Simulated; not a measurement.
What spin–orbit coupling does to the bands of HgI

```
Hg I
1.0
    -2.46000    2.46000    5.80500
     2.46000   -2.46000    5.80500
     2.46000    2.46000   -5.80500
Hg I
2 2
Cartesian
  0.0000 0.0000 1.3468
  0.0000 0.0000 10.2632
  0.0000 0.0000 4.0287
  0.0000 0.0000 7.5813
```

Atom numbers follow the list: Hg1, Hg2, I3, I4.

The cell is COD entry 1011078, as deposited and not checked against the literature; nothing was relaxed. It is an old determination, and later ones may differ.

Methods: DFT, PBE, all-electron LAPW, scalar-relativistic; DFT, PBE, all-electron LAPW, Dirac equation with spin-orbit coupling.

Numerical set-up: a Γ-centred 8×8×8 k mesh, Fermi–Dirac smearing of 0.02 eV, basis error target 0.5 meV/atom, no spin polarisation.

Levels between -4 and 3 eV, each run counted from its own valence-band top. Scalar levels are listed once for both spins; with the coupling every spinor state is counted. Levels near the edges of the range can cross them.

Q: At Γ (0.000, 0.000, 0.000) the scalar-relativistic levels are -3.26, -2.93, -2.69, -1.56 (×2), -0.98 (×2). What are they with spin–orbit coupling?

A: -3.31 (×2), -3.05 (×2), -2.81 (×2), -1.97 (×2), -1.40 (×2), -1.31 (×2), -0.74 (×2).

Q: At M (0.500, 0.500, -0.500) the scalar-relativistic levels are -2.26, -2.10 (×2), -0.79, -0.54 (×2), 2.49. What are they with spin–orbit coupling?

A: -3.97 (×2), -2.66 (×2), -2.23 (×2), -1.89 (×2), -1.41 (×2), -0.51 (×2), -0.28 (×2), 2.43 (×2).

Q: Without the coupling the gap is 1.54 eV, indirect from the line S0 (-0.295, 0.295, 0.295)–Γ to the line Γ–M (0.5, 0.5, -0.5). And with it?

A: 1.48 eV.

Of two timed runs behind this (inputs of 4 atoms), the shorter needed 5.1 min of wall time and the longer 31 min, on one thread of Arm Neoverse V2 or Intel Xeon at 2.7 GHz. Launch command: `dft run input.yaml --threads 1 --pin off --max-ram 4096MiB --backend cpu --events-out ev --progress --plain --runs-dir out`. The hosts were shared with other jobs. The program was a development build.
